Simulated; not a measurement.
**InPt: the effect of target pressure**

Crystal: InPt.

```
Pt In
1.0
     1.58244    0.91362    4.32863
    -1.58244    0.91362    4.32863
     0.00000   -1.82725    4.32863
Pt In
1 1
Direct
  0.00000 0.00000 0.00000
  0.50000 0.50000 0.50000
```

The cell comes from a database or a generator and needn't be the stable form of this composition.

Alike in all runs:

```yaml
Program: an electronic-structure code
Task: relaxation of cell and atoms
Functional: PBE
Potentials_or_basis: built-in PAW
Cutoff: "420 eV (not typed: the program's choice for these potentials)"
k_mesh: 10 × 10 × 10
Occupations: fermi-dirac, width 0.05 eV
Spin: no spin polarisation
```

Each run relaxes the cell or the atoms first.

| target pressure | relaxed volume (Å³/atom) |
| --- | --- |
| 0 GPa | 18.68 |
| 2 GPa | 18.38 |
| 5 GPa | 17.99 |
| 10 GPa | ? |
| 20 GPa | 16.59 |
| 30 GPa | 15.94 |

Problem. What does the run with target pressure 10 GPa give?

Solution. Relaxed volume 17.45 Å³/atom.

Worked out: In Murnaghan's law V^(-B') rises as a straight line in P. The other rows fit best with B' = 5.3, V0 = 18.68 Å³/atom and B0 = 121 GPa, which gives 17.44 Å³/atom at 10 GPa, against the run's 17.45.

Caveats: the plane-wave basis is chosen anew once the cell has moved, so the energies of steps on either side of that aren't comparable; the volume moved by over 15 % (some runs).

Run times: 6 timed runs behind this (PBE cell relaxation; inputs of 2 atoms) needed 15 to 20 s of wall time each (median 17 s), on 2 threads of Arm Neoverse V1. Launch command: `dft run input.yaml --threads 2 --pin off --max-ram 5632MiB --backend cpu --events-out ev --progress --plain --runs-dir out`. The hosts were shared, so the times are rough. The program was a development build.
